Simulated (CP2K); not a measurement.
Crystal: Al2O3.

```
CELL_PARAMETERS angstrom
5.28129 0.00000 0.00000
2.16224 4.81838 0.00000
-1.83722 -1.18928 4.65786
ATOMIC_POSITIONS crystal
Al 0.05656 0.28881 0.58921
Al 0.90148 0.74472 0.42863
Al 0.22581 0.06697 0.03837
Al 0.75678 0.93922 0.94544
O 0.16613 0.43223 0.34944
O 0.07690 0.95873 0.27255
O 0.56757 0.80768 0.15104
O 0.84874 0.57568 0.62179
O 0.97433 0.03164 0.75949
O 0.42570 0.15433 0.84405
```

The cell comes from a database or a generator and needn't be the stable form of this composition.

The cell isn't the ideal one: all atoms moved at random.

Base run:

| Quantity | Value |
| --- | --- |
| Program | CP2K 2026.2 |
| Functional | PBE |
| Potentials or basis | POTENTIAL_UZH Al GTH-PBE-q3, O GTH-PBE-q6; ccGRB-D basis |
| Density cutoff | 9524 eV |
| k mesh | 5 × 5 × 5 |
| Occupations | fermi-dirac, width 0.05 eV |
| Spin | no spin polarisation |

Its results: band gap on the k mesh 3.79 eV, direct; pressure 16.5 GPa; largest force 15.421 eV/Å.

The run is repeated on the same cell with these changes: potentials or basis from POTENTIAL_UZH Al GTH-PBE-q3, O GTH-PBE-q6; ccGRB-D basis to POTENTIAL_UZH Al GTH-PBE-q3, O GTH-PBE-q6; TZVP-MOLOPT-PBE-GTH basis; basis sets from Al ccGRB-D-q3, O ccGRB-D-q6 to Al TZVP-MOLOPT-PBE-GTH-q3, O TZVP-MOLOPT-PBE-GTH-q6. What comes out?

Band gap on the k mesh 3.49 eV, direct; pressure 10.0 GPa; largest force 14.686 eV/Å.

Caveats: the basis of atomic orbitals isn't converged, which shifts pressures, moduli and gaps; forces of over 1 eV/Å show positions far from the minimum, so gaps and moduli don't describe the material at rest.

Cost: of two timed runs behind this (PBE band structure; inputs of 10 atoms), the shorter needed 1.8 min of wall time and the longer 2.9 min, on one thread of Arm Neoverse V1. Launch command: `OMP_NUM_THREADS=1 cp2k.psmp -i al2o3_bands.inp -o al2o3_bands.out`. The hosts were shared, so the times are rough.
